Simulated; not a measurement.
# SbPd: a single-point run

Wanted: a converged single-point run for SbPd, and a check of what comes out. The structure is shown as the input types it.

Program: an electronic-structure code. Level of theory: density functional or hybrid calculation with the settings of its input, plane waves (as first typed). These are calculated values, not measurements.

4 further runs of the same task are left out: 1 for a known fault of the program, 3 that didn't finish.

## Step 1: The system as given

It takes space group P6_3/mmc (No. 194, hexagonal). Conventional cell: a = 4.099 Å, b = 4.099 Å, c = 5.663 Å, α = 90.00°, β = 90.00°, γ = 120.00°. Sb (site symmetry -6m2) has 6 Pd at 2.76 Å as nearest neighbours. Around Pd (site symmetry -3m) lie 6 Sb at 2.76 Å and 2 Pd at 2.83 Å.

Coordinates:

```cif
data_structure
_symmetry_space_group_name_H-M 'P6_3/mmc'
_symmetry_Int_Tables_number 194
_cell_length_a 4.0990
_cell_length_b 4.0990
_cell_length_c 5.6632
_cell_angle_alpha 90.000
_cell_angle_beta 90.000
_cell_angle_gamma 120.000
_cell_volume 82.40
loop_
_atom_site_label
_atom_site_type_symbol
_atom_site_symmetry_multiplicity
_atom_site_Wyckoff_symbol
_atom_site_fract_x
_atom_site_fract_y
_atom_site_fract_z
_atom_site_occupancy
Sb1 Sb 2 c 0.33333 0.66667 0.25000 1
Pd1 Pd 2 a 0.00000 0.00000 0.00000 1
```

## Step 2: The calculation

input.yaml

```yaml
crystal:
  lattice:
    - [4.0990035383, 0.0, 0.0]
    - [-2.0495017692, 3.5498411944, 0.0]
    - [0.0, 0.0, 5.6632365234]
  atoms:
    - { symbol: Sb, position: [0.3333333333, 0.6666666667, 0.25] }
    - { symbol: Sb, position: [0.6666666667, 0.3333333333, 0.75] }
    - { symbol: Pd, position: [0.0, 0.0, 0.0] }
    - { symbol: Pd, position: [0.0, 0.0, 0.5] }
kpoints:
  mp_grid: { grid: [6, 6, 4] }
hamiltonian:
  xc: pbe
scf:
  occupations: { method: fermi_dirac, width: 0.02 }
  n_extra_bands: 5
  convergence: { dr2_threshold: 0.01 }
  max_iter: 62
output:
  forces: true
  stress: true
  eigenvalues: true
```

Launch:

```
> dft run input.yaml --threads 4 --pin off --max-ram 3686MiB --backend cpu --events-out ev --progress --plain --runs-dir out
```

Q: Will this input give a usable result? If not, why, and what should change?

The run converged and reported no error, with warnings (force scf threshold loose, stress scf threshold loose). Its log warns: «scf.convergence.dr2_threshold = 1e-2 eV is looser than this run's default, which is 1e-7 eV or tighter. The error in the forces grows as the threshold's square root ...»

The threshold asked is loose, but the program put off the close and ended at dr2 = 1.0e-8, so little accuracy was lost here.

The test: delete scf.convergence.dr2_threshold (the default then holds).

Cost: of two timed runs behind this (inputs of 4 atoms), the shorter needed 0.87 s of wall time and the longer 0.89 s, on 4 threads (processor not recorded). Of these: PBE single point, 0.87 s. The program was a development build.
